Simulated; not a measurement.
BeCo under changes of volume

One of the cells (8.849 Å³/atom); the others are scaled copies at fixed shape and fractional positions:

```
Co Be
1.0
     2.60600    0.00000    0.00000
     0.00000    2.60600    0.00000
     0.00000    0.00000    2.60600
Co Be
1 1
Direct
  0.50000 0.50000 0.50000
  0.00000 0.00000 0.00000
```

```yaml
Program: an electronic-structure code
Functional: PBEsol
Potentials_or_basis: all-electron LAPW, scalar-relativistic
Cutoff: 298 eV (chosen from the basis error)
Basis_error_allowed: 0.0005 eV/atom
k_mesh: 10 × 10 × 10
Occupations: fermi-dirac, width 0.05 eV
Spin: collinear spin, ferromagnetic start
Starting_moments: "[2.0, 0.0] μB"
```

| volume (Å³/atom) | energy over the lowest point (meV/atom) | pressure (GPa) | moment (μB per cell) |
| --- | --- | --- | --- |
| 8.318 | 1.07 | 3.3 | 0.37 |
| 8.495 | 0.00 | -1.2 | 0.40 |
| 8.672 | ? | ? | ? |
| 8.849 | 11.66 | -9.0 | 0.45 |
| 9.026 | 23.47 | -12.3 | 0.47 |
| 9.203 | 38.73 | -15.2 | 0.49 |
| 9.380 | 57.08 | -17.9 | 0.50 |

Question: What does the run at 8.672 Å³/atom give?

Answer: Energy over the lowest point 3.69 meV/atom; pressure -5.3 GPa; moment 0.42 μB per cell.

Worked out: A Birch-Murnaghan fit of order 3 (a polynomial in V^(-2/3)) to the other rows has its minimum at 8.44 Å³/atom with B0 = V·E''(V) = 212 GPa and B' = 4.2. It gives 3.69 meV/atom at 8.672 Å³/atom, against the run's 3.69, and -dE/dV = -5.3 GPa, against -5.3. A parabola through the other rows of the moment, of slope 0.143 μB per Å³/atom there, gives 0.43 μB, against the run's 0.42.

Energies are extrapolated to zero smearing.

Timing: 7 timed runs behind this (PBEsol single point; inputs of 2 atoms) needed 10 to 11 s of wall time each (median 11 s), on 2 threads of Arm Neoverse V2. Launch command: `dft run input.yaml --threads 2 --pin off --max-ram 6144MiB --backend cpu --events-out ev --progress --plain --runs-dir out`. The hosts were shared, so the times are rough. The program was a development build.
